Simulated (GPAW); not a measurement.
# CsH (Pm-3m) in GPAW: reference runs

Reference runs on CsH: the cell as given and a disturbed copy.

All numbers are computed with GPAW 26.7.0; they aren't measurements. Logs are shortened: lines on timing, memory, paths and dates and some standing lists are left out, and cuts for length are marked. The log counts tension as positive stress, the text compression.

## 1. Starting point

The structure is cubic, space group Pm-3m (No. 221). Conventional cell: a = 3.818 Å, b = 3.818 Å, c = 3.818 Å, α = 90.00°, β = 90.00°, γ = 90.00°. Cs (site symmetry m-3m) is surrounded by 8 H at 3.31 Å. H (site symmetry m-3m) is surrounded by 8 Cs at 3.31 Å.

The cell comes from a database or a generator and needn't be the stable form of this composition.

## 2. Single point, PBE

The input, run.py:

```python
from ase import Atoms
from ase.dft.bandgap import bandgap
from ase.io import write
from ase.units import GPa
from gpaw import GPAW, PW

atoms = Atoms(['Cs', 'H'],
              cell=[[3.81840854, 0.0, 0.0],
                    [0.0, 3.81840854, 0.0],
                    [0.0, 0.0, 3.81840854]],
              scaled_positions=[[0.0, 0.0, 0.0],
                                [0.5, 0.5, 0.5]],
              pbc=True)

calc = GPAW(mode=PW(600),
            xc='PBE',
            kpts={'size': (7, 7, 7), 'gamma': True},
            occupations={'name': 'fermi-dirac', 'width': 0.05},
            nbands=13,
            convergence={'density': 1e-05, 'energy': 1e-05},
            maxiter=150,
            txt='gpaw.txt')
atoms.calc = calc
energy = atoms.get_potential_energy()
forces = atoms.get_forces()
stress = atoms.get_stress()
calc.write('gs.gpw')
write('result.traj', atoms)
print(f'Energy: {energy:.6f} eV')
print('Forces (eV/A):')
print(forces.round(4))
print('Stress (GPa):', (stress / GPa).round(3))
print('Fermi level:', round(calc.get_fermi_level(), 4), 'eV')
print(f'Gap: {bandgap(calc)[0]:.4f} eV, direct: {bandgap(calc, direct=True)[0]:.4f} eV')
```

Potentials or basis: GPAW PAW data sets (gpaw-data 1.2.1), pw.

Started as:

```
$ OMP_NUM_THREADS=1 python run.py
```

gpaw.txt:

```text
__  _  _
 | _ |_)|_||  |
 |__||  | ||/\| - 26.7.0

Input parameters:
  mode=PW(ecut=600.0),
  convergence={'density': 1e-05, 'energy': 1e-05},
  kpts=MonkhorstPack(size=(7, 7, 7), gamma=True),
  maxiter=150,
  nbands=13,
  occupations=Occupations(name='fermi-dirac', width=0.05),
  xc=XC(name='PBE')

Diagonalizing LCAO Hamiltonian
Converting LCAO to pw mode
   .--------.
  /|        |
 * |        |
 | |   H    |
 | |        |
 | .--------.
 |/        /
 Cs-------*

Atoms  # Å, Bohr magnetons
|   | symbol |        x |        y |        z |    initial magnetic moments |
|---|--------|----------|----------|----------|-----------------------------|
| 0 |     Cs | 0.000000 | 0.000000 | 0.000000 | ( 0.0000,  0.0000,  0.0000) |
| 1 |      H | 1.909204 | 1.909204 | 1.909204 | ( 0.0000,  0.0000,  0.0000) |

Unit cell  # Å
| periodic |        x |        y |        z |  lengths |    angles |
|----------|----------|----------|----------|----------|-----------|
|      yes | 3.818409 | 0.000000 | 0.000000 | 3.818409 | 90.000000 |
|      yes | 0.000000 | 3.818409 | 0.000000 | 3.818409 | 90.000000 |
|      yes | 0.000000 | 0.000000 | 3.818409 | 3.818409 | 90.000000 |

Number of symmetries: 48
Symmetry operations  # r_c * U_cc + t_c -> r_c
|    | kind |            matrix            |
|----|------|------------------------------|
|  0 |  E   |  1, 0, 0,  0, 1, 0,  0, 0, 1 |
|  1 |  σ   |  1, 0, 0,  0, 1, 0,  0, 0,-1 |
|  2 |  σ   |  1, 0, 0,  0, 0, 1,  0, 1, 0 |
|  3 |  C4  |  1, 0, 0,  0, 0, 1,  0,-1, 0 |
|  4 |  C4  |  1, 0, 0,  0, 0,-1,  0, 1, 0 |
|  5 |  σ   |  1, 0, 0,  0, 0,-1,  0,-1, 0 |
|  6 |  σ   |  1, 0, 0,  0,-1, 0,  0, 0, 1 |
|  7 |  C2  |  1, 0, 0,  0,-1, 0,  0, 0,-1 |
|  8 |  σ   |  0, 1, 0,  1, 0, 0,  0, 0, 1 |
|  9 |  C2  |  0, 1, 0,  1, 0, 0,  0, 0,-1 |
| 10 |  C3  |  0, 1, 0,  0, 0, 1,  1, 0, 0 |
| 11 |  S6  |  0, 1, 0,  0, 0, 1, -1, 0, 0 |
| 12 |  S6  |  0, 1, 0,  0, 0,-1,  1, 0, 0 |
| 13 |  C3  |  0, 1, 0,  0, 0,-1, -1, 0, 0 |
| 14 |  C4  |  0, 1, 0, -1, 0, 0,  0, 0, 1 |
| 15 |  S4  |  0, 1, 0, -1, 0, 0,  0, 0,-1 |
| 16 |  C3  |  0, 0, 1,  1, 0, 0,  0, 1, 0 |
| 17 |  S6  |  0, 0, 1,  1, 0, 0,  0,-1, 0 |
| 18 |  σ   |  0, 0, 1,  0, 1, 0,  1, 0, 0 |
| 19 |  C4  |  0, 0, 1,  0, 1, 0, -1, 0, 0 |
| 20 |  C2  |  0, 0, 1,  0,-1, 0,  1, 0, 0 |
| 21 |  S4  |  0, 0, 1,  0,-1, 0, -1, 0, 0 |
| 22 |  S6  |  0, 0, 1, -1, 0, 0,  0, 1, 0 |
| 23 |  C3  |  0, 0, 1, -1, 0, 0,  0,-1, 0 |
| 24 |  S6  |  0, 0,-1,  1, 0, 0,  0, 1, 0 |
| 25 |  C3  |  0, 0,-1,  1, 0, 0,  0,-1, 0 |
| 26 |  C4  |  0, 0,-1,  0, 1, 0,  1, 0, 0 |
| 27 |  σ   |  0, 0,-1,  0, 1, 0, -1, 0, 0 |
| 28 |  S4  |  0, 0,-1,  0,-1, 0,  1, 0, 0 |
| 29 |  C2  |  0, 0,-1,  0,-1, 0, -1, 0, 0 |
| 30 |  C3  |  0, 0,-1, -1, 0, 0,  0, 1, 0 |
| 31 |  S6  |  0, 0,-1, -1, 0, 0,  0,-1, 0 |
| 32 |  C4  |  0,-1, 0,  1, 0, 0,  0, 0, 1 |
| 33 |  S4  |  0,-1, 0,  1, 0, 0,  0, 0,-1 |
| 34 |  S6  |  0,-1, 0,  0, 0, 1,  1, 0, 0 |
| 35 |  C3  |  0,-1, 0,  0, 0, 1, -1, 0, 0 |
| 36 |  C3  |  0,-1, 0,  0, 0,-1,  1, 0, 0 |
| 37 |  S6  |  0,-1, 0,  0, 0,-1, -1, 0, 0 |
| 38 |  σ   |  0,-1, 0, -1, 0, 0,  0, 0, 1 |
| 39 |  C2  |  0,-1, 0, -1, 0, 0,  0, 0,-1 |
| 40 |  σ   | -1, 0, 0,  0, 1, 0,  0, 0, 1 |
| 41 |  C2  | -1, 0, 0,  0, 1, 0,  0, 0,-1 |
| 42 |  C2  | -1, 0, 0,  0, 0, 1,  0, 1, 0 |
| 43 |  S4  | -1, 0, 0,  0, 0, 1,  0,-1, 0 |
| 44 |  S4  | -1, 0, 0,  0, 0,-1,  0, 1, 0 |
| 45 |  C2  | -1, 0, 0,  0, 0,-1,  0,-1, 0 |
| 46 |  C2  | -1, 0, 0,  0,-1, 0,  0, 0, 1 |
| 47 |  i   | -1, 0, 0,  0,-1, 0,  0, 0,-1 |

BZ-sampling:
  Number of BZ points: 343
  Number of IBZ points: 20

  Monkhorst-Pack size: [7, 7, 7]
  Monkhorst-Pack shift: [0, 0, 0]

K-points  # in reciprocal-cell coordinates
|     |                                coordinates |     weight |
|-----|--------------------------------------------|------------|
|   0 | (  0.00000000,   0.00000000,   0.00000000) | 0.00291545 |
|   1 | (  0.14285714,   0.00000000,   0.00000000) | 0.01749271 |
|   2 | (  0.14285714,   0.14285714,   0.00000000) | 0.03498542 |
|   3 | (  0.14285714,   0.14285714,   0.14285714) | 0.02332362 |
|   4 | (  0.28571429,   0.00000000,   0.00000000) | 0.01749271 |
|   5 | (  0.28571429,   0.14285714,   0.00000000) | 0.06997085 |
|   6 | (  0.28571429,   0.14285714,   0.14285714) | 0.06997085 |
|   7 | (  0.28571429,   0.28571429,   0.00000000) | 0.03498542 |
|   8 | (  0.28571429,   0.28571429,   0.14285714) | 0.06997085 |
|   9 | (  0.28571429,   0.28571429,   0.28571429) | 0.02332362 |
| ... |                                            |            |
|  19 | (  0.42857143,   0.42857143,   0.42857143) | 0.02332362 |

Plane wave coefficients: 1873
Cutoff: 600.0 eV

Spin-components: 1 (collinear spins)
Bands:           13
Projectors:      8
Spin-degeneracy: 2
Datatype:        complex128

Density:
  Valence electrons: 10.0
  Components: 1
  Grid points: [24 24 24]
  Charge: 0.0  # |e|

Potential:
  Grid points: [24 24 24]

species:
  Cs:
    name:    Caesium
    Z:       55.0
    valence: 9
    core:    46
    charge:  0.0  # [|e|]
    compensation charges:
      type: gauss
      rc: 0.33  # [Å]
      lmax: 2
    cutoffs:
      filter: 2.06  # [Å]
      core: 2.51  # [Å]
    projectors
    | kind |    occ | energy [eV] | rcut [Å] |
    |------|--------|-------------|----------|
    |   5s |  2.000 |     -26.706 |    1.164 |
    |   6s |  1.000 |      -2.085 |    1.164 |
    |   5p |  6.000 |     -13.523 |    1.058 |
    |    p |        |      13.688 |    1.058 |
    |    d |        |       0.000 |    1.058 |

    Using partial waves for Cs as LCAO basis

  H:
    name:    Hydrogen
    Z:       1.0
    valence: 1
    core:    0
    charge:  0.0  # [|e|]
    compensation charges:
      type: gauss
      rc: 0.15  # [Å]
      lmax: 2
    cutoffs:
      filter: 0.85  # [Å]
      core: 0.53  # [Å]
    projectors
    | kind |    occ | energy [eV] | rcut [Å] |
    |------|--------|-------------|----------|
    |   1s |  1.000 |      -6.494 |    0.476 |
    |    s |        |      20.717 |    0.476 |
    |    p |        |       0.000 |    0.476 |

    Using partial waves for H as LCAO basis

Reference energy: -211812.566648  # eV

eigensolver:
  PPCG
  Converge bands: occupied
  niter=2

density mixing:
  MSR1-Mixer
  Pratt-step length: 0.05
  Maximum mixing coefficient: 0.75
  Old densities: 10
  SVD Regularization: 0.005
  Good broyden scale: 1.0
  Trust region scale: 1.0
  Backstep threshold: 4.0
  History deletion threshold: 6.0
  Fourier metric: weight=20.0, sigma=0.015

occupation numbers:
  Fermi-Dirac:
    width: 0.0500  # eV

poisson solver:
  ecut: 4800.0  # eV

xc functional:
  name: PBE with 2 nearest neighbor stencil

convergence criteria:
- Maximum integral of absolute [dens]ity change: 1e-05 electrons / valence electron
- Maximum [total energy] change in last 3 cyles: 1e-05 eV / valence electron
- Maximum integral of absolute [eigenst]ate change: 4e-08 eV^2 / valence electron
maximum number of iterations: 150

SCF iterations
|iter     | |      energy | eigst |  dens |
|---------|-|-------------|-------|-------|
|iter:   1| |   -5.796047 | -0.77 |       |
|iter:   2| |   -5.561244 | -2.87 | -0.89 |
|iter:   3| |   -4.426040 | -1.58 | -0.93 |
|iter:   4| |   -4.421464 | -3.27 | -1.65 |
|iter:   5| |   -4.422254 | -3.77 | -1.91 |
|iter:   6| |   -4.422268 | -5.12 | -2.84 |
|iter:   7| |   -4.422272c| -6.25 | -3.35 |
|iter:   8| |   -4.422273c| -7.55c| -4.33 |
|iter:   9| |   -4.422273c| -8.25c| -5.24c|

Converged in 9 steps
Energy contributions relative to reference atoms: (reference = -211812.566648)

Energy contributions:
  Kinetic:           4.045085
  Coulomb:          -3.161162
  Zero:             -0.040857
  External:          0.000000
  Xc:               -5.265339
  Entropy:          -0.000000
  Spinorbit:         0.000000
  ----------------------------
  Free energy:      -4.422273
  Extrapolated:     -4.422273

dipole moment: (-21.477625, -21.477625, -21.477625)  # |e|*Ang

Fermi level: 4.620
Eigenvalues  # (at kpt = [0.000, 0.000, 0.000])
| band index |      eig [eV] | occ [0-2] |
|------------|---------------|-----------|
|          0 |       -17.957 |     2.000 |
|          1 |        -4.066 |     2.000 |
|          2 |        -4.066 |     2.000 |
|          3 |        -4.066 |     2.000 |
|          4 |         1.880 |     2.000 |
|          5 |         7.207 |     0.000 |
|          6 |         7.207 |     0.000 |
|          7 |        11.005 |     0.000 |
|          8 |        13.271 |     0.000 |
|          9 |        13.271 |     0.000 |
|         10 |        14.186 |     0.000 |
|         11 |        14.208 |     0.000 |
|         12 |        14.208 |     0.000 |

Gap: 3.058 eV
Transition (v -> c):
  (s=0, k=19, n=4, [0.43, 0.43, 0.43]) -> (s=0, k=10, n=5, [0.43, 0.00, 0.00])
Direct/indirect transitions are different
Direct gap: 3.176 eV
Transition at: (s=0, k=19, n=4, [0.43, 0.43, 0.43])

Forces  # eV/Ang
|        x |        y |        z |
|----------|----------|----------|
| -0.00000 | -0.00000 | -0.00000 |  # Cs   0
|  0.00000 |  0.00000 |  0.00000 |  # H    1

Stress tensor  # eV/Ang^3
|         x |         y |         z |
|-----------|-----------|-----------|
| -0.002482 |  0.000000 |  0.000000 |
|  0.000000 | -0.002482 |  0.000000 |
|  0.000000 |  0.000000 | -0.002482 |

# Writing to gs.gpw (mode='')
```

Wall time 7.1 s (1 thread of Intel Xeon 6975P-C (Granite Rapids), shared host); peak memory 0.15 GiB.

What came out:

| Item | Value |
| --- | --- |
| Free energy | -4.4223 eV |
| Pressure | 0.4 GPa |
| Band gap on the k mesh | 3.06 eV, indirect (least direct gap 3.18 eV) |

Caveat: spin-orbit coupling is left out, which moves the levels of the heavy elements; an odd mesh through Γ misses points on the zone boundary, where band edges often lie.

## 3. Single point, PBE (atoms moved at random, drawn with an rms of 0.05 Å)

run.py: that of step 2 with these lines changed.

```diff
@@ -10,4 +10,4 @@
                     [0.0, 0.0, 3.81840854]],
-              scaled_positions=[[0.0, 0.0, 0.0],
-                                [0.5, 0.5, 0.5]],
+              scaled_positions=[[-0.016486, -0.000186, -0.004765],
+                                [0.503238, 0.493458, 0.505377]],
               pbc=True)
```

Potentials or basis: GPAW PAW data sets (gpaw-data 1.2.1), pw.

Started as:

```
$ OMP_NUM_THREADS=1 python run.py
```

gpaw.txt:

```text
__  _  _
 | _ |_)|_||  |
 |__||  | ||/\| - 26.7.0

Input parameters:
  mode=PW(ecut=600.0),
  convergence={'density': 1e-05, 'energy': 1e-05},
  kpts=MonkhorstPack(size=(7, 7, 7), gamma=True),
  maxiter=150,
  nbands=13,
  occupations=Occupations(name='fermi-dirac', width=0.05),
  xc=XC(name='PBE')

Diagonalizing LCAO Hamiltonian
Converting LCAO to pw mode
   .--------Cs
  /|        |
 * |        |
 | |   H    |
 | |        |
 | .--------.
 |/        /
 *--------*

Atoms  # Å, Bohr magnetons
|   | symbol |         x |         y |         z |    initial magnetic moments |
|---|--------|-----------|-----------|-----------|-----------------------------|
| 0 |     Cs | -0.062950 | -0.000710 | -0.018195 | ( 0.0000,  0.0000,  0.0000) |
| 1 |      H |  1.921568 |  1.884224 |  1.929736 | ( 0.0000,  0.0000,  0.0000) |

Unit cell  # Å
| periodic |        x |        y |        z |  lengths |    angles |
|----------|----------|----------|----------|----------|-----------|
|      yes | 3.818409 | 0.000000 | 0.000000 | 3.818409 | 90.000000 |
|      yes | 0.000000 | 3.818409 | 0.000000 | 3.818409 | 90.000000 |
|      yes | 0.000000 | 0.000000 | 3.818409 | 3.818409 | 90.000000 |

Number of symmetries: 1
Symmetry operations  # r_c * U_cc + t_c -> r_c
|   | kind |            matrix            |
|---|------|------------------------------|
| 0 |  E   |  1, 0, 0,  0, 1, 0,  0, 0, 1 |

BZ-sampling:
  Number of BZ points: 343
  Number of IBZ points: 172

  Monkhorst-Pack size: [7, 7, 7]
  Monkhorst-Pack shift: [0, 0, 0]

K-points  # in reciprocal-cell coordinates
|     |                                coordinates |     weight |
|-----|--------------------------------------------|------------|
|   0 | (  0.00000000,   0.00000000,   0.00000000) | 0.00291545 |
|   1 | (  0.00000000,   0.00000000,   0.14285714) | 0.00583090 |
|   2 | (  0.00000000,   0.00000000,   0.28571429) | 0.00583090 |
|   3 | (  0.00000000,   0.00000000,   0.42857143) | 0.00583090 |
|   4 | (  0.00000000,   0.14285714,  -0.42857143) | 0.00583090 |
|   5 | (  0.00000000,   0.14285714,  -0.28571429) | 0.00583090 |
|   6 | (  0.00000000,   0.14285714,  -0.14285714) | 0.00583090 |
|   7 | (  0.00000000,   0.14285714,   0.00000000) | 0.00583090 |
|   8 | (  0.00000000,   0.14285714,   0.14285714) | 0.00583090 |
|   9 | (  0.00000000,   0.14285714,   0.28571429) | 0.00583090 |
| ... |                                            |            |
| 171 | (  0.42857143,   0.42857143,   0.42857143) | 0.00583090 |

Plane wave coefficients: 1873
Cutoff: 600.0 eV

Spin-components: 1 (collinear spins)
Bands:           13
Projectors:      8
Spin-degeneracy: 2
Datatype:        complex128

Density:
  Valence electrons: 10.0
  Components: 1
  Grid points: [24 24 24]
  Charge: 0.0  # |e|

Potential:
  Grid points: [24 24 24]

species:
  Cs:
    name:    Caesium
    Z:       55.0
    valence: 9
    core:    46
    charge:  0.0  # [|e|]
    compensation charges:
      type: gauss
      rc: 0.33  # [Å]
      lmax: 2
    cutoffs:
      filter: 2.06  # [Å]
      core: 2.51  # [Å]
    projectors
    | kind |    occ | energy [eV] | rcut [Å] |
    |------|--------|-------------|----------|
    |   5s |  2.000 |     -26.706 |    1.164 |
    |   6s |  1.000 |      -2.085 |    1.164 |
    |   5p |  6.000 |     -13.523 |    1.058 |
    |    p |        |      13.688 |    1.058 |
    |    d |        |       0.000 |    1.058 |

    Using partial waves for Cs as LCAO basis

  H:
    name:    Hydrogen
    Z:       1.0
    valence: 1
    core:    0
    charge:  0.0  # [|e|]
    compensation charges:
      type: gauss
      rc: 0.15  # [Å]
      lmax: 2
    cutoffs:
      filter: 0.85  # [Å]
      core: 0.53  # [Å]
    projectors
    | kind |    occ | energy [eV] | rcut [Å] |
    |------|--------|-------------|----------|
    |   1s |  1.000 |      -6.494 |    0.476 |
    |    s |        |      20.717 |    0.476 |
    |    p |        |       0.000 |    0.476 |

    Using partial waves for H as LCAO basis

Reference energy: -211812.566648  # eV

eigensolver:
  PPCG
  Converge bands: occupied
  niter=2

density mixing:
  MSR1-Mixer
  Pratt-step length: 0.05
  Maximum mixing coefficient: 0.75
  Old densities: 10
  SVD Regularization: 0.005
  Good broyden scale: 1.0
  Trust region scale: 1.0
  Backstep threshold: 4.0
  History deletion threshold: 6.0
  Fourier metric: weight=20.0, sigma=0.015

occupation numbers:
  Fermi-Dirac:
    width: 0.0500  # eV

poisson solver:
  ecut: 4800.0  # eV

xc functional:
[... 9 lines left out ...]
|iter     | |      energy | eigst |  dens |
|---------|-|-------------|-------|-------|
|iter:   1| |   -5.794727 | -0.76 |       |
|iter:   2| |   -5.559929 | -2.87 | -0.89 |
|iter:   3| |   -4.424587 | -1.59 | -0.93 |
|iter:   4| |   -4.420048 | -3.28 | -1.65 |
|iter:   5| |   -4.420840 | -3.77 | -1.91 |
|iter:   6| |   -4.420855 | -5.12 | -2.84 |
|iter:   7| |   -4.420860c| -6.25 | -3.35 |
|iter:   8| |   -4.420860c| -7.54c| -4.32 |
|iter:   9| |   -4.420860c| -8.23c| -5.23c|

Converged in 9 steps
Energy contributions relative to reference atoms: (reference = -211812.566648)

Energy contributions:
  Kinetic:           4.068362
  Coulomb:          -3.177009
  Zero:             -0.040863
  External:          0.000000
  Xc:               -5.271350
  Entropy:          -0.000000
  Spinorbit:         0.000000
  ----------------------------
  Free energy:      -4.420860
  Extrapolated:     -4.420860

dipole moment: (19.825500, 21.468939, 20.992913)  # |e|*Ang

Fermi level: 4.616
Eigenvalues  # (at kpt = [0.000, 0.000, 0.000])
| band index |      eig [eV] | occ [0-2] |
|------------|---------------|-----------|
|          0 |       -17.955 |     2.000 |
|          1 |        -4.066 |     2.000 |
|          2 |        -4.065 |     2.000 |
|          3 |        -4.064 |     2.000 |
|          4 |         1.882 |     2.000 |
|          5 |         7.205 |     0.000 |
|          6 |         7.207 |     0.000 |
|          7 |        10.988 |     0.000 |
|          8 |        13.269 |     0.000 |
|          9 |        13.271 |     0.000 |
|         10 |        13.289 |     0.000 |
|         11 |        14.213 |     0.000 |
|         12 |        14.220 |     0.000 |

Gap: 3.066 eV
Transition (v -> c):
  (s=0, k=165, n=4, [0.43, 0.43, -0.43]) -> (s=0, k=21, n=5, [0.00, 0.43, 0.00])
Direct/indirect transitions are different
Direct gap: 3.175 eV
Transition at: (s=0, k=165, n=4, [0.43, 0.43, -0.43])

Forces  # eV/Ang
|        x |        y |        z |
|----------|----------|----------|
|  0.02755 | -0.00900 |  0.01431 |  # Cs   0
| -0.02751 |  0.00899 | -0.01431 |  # H    1

Stress tensor  # eV/Ang^3
|         x |         y |         z |
|-----------|-----------|-----------|
| -0.002632 |  0.000075 | -0.000120 |
|  0.000075 | -0.002594 |  0.000039 |
| -0.000120 |  0.000039 | -0.002601 |

# Writing to gs.gpw (mode='')
```

Run time: 49 s. Hardware: 1 thread of Intel Xeon 6975P-C (Granite Rapids), shared host; peak memory 0.27 GiB.

What came out:

```
Free energy            : -4.4209 eV
Pressure               : 0.4 GPa
Largest force          : 0.032 eV/Å
Band gap on the k mesh : 3.07 eV, indirect (least direct gap 3.17 eV)
```

Forces in eV/Å, atoms in the order of the input:
```
Cs   0.028 -0.009  0.014
H   -0.028  0.009 -0.014
```

Levels at points of the mesh, in eV from the valence-band top:
```csv
k point,band 2,band 3,band 4,band 5,band 6,band 7,band 8,band 9
"(0.00, 0.00, 0.00)",-7.66,-7.66,-7.66,-1.71,3.61,3.62,7.40,9.68
```

Caveat: spin-orbit coupling is left out, which moves the levels of the heavy elements; an odd mesh through Γ misses points on the zone boundary, where band edges often lie.
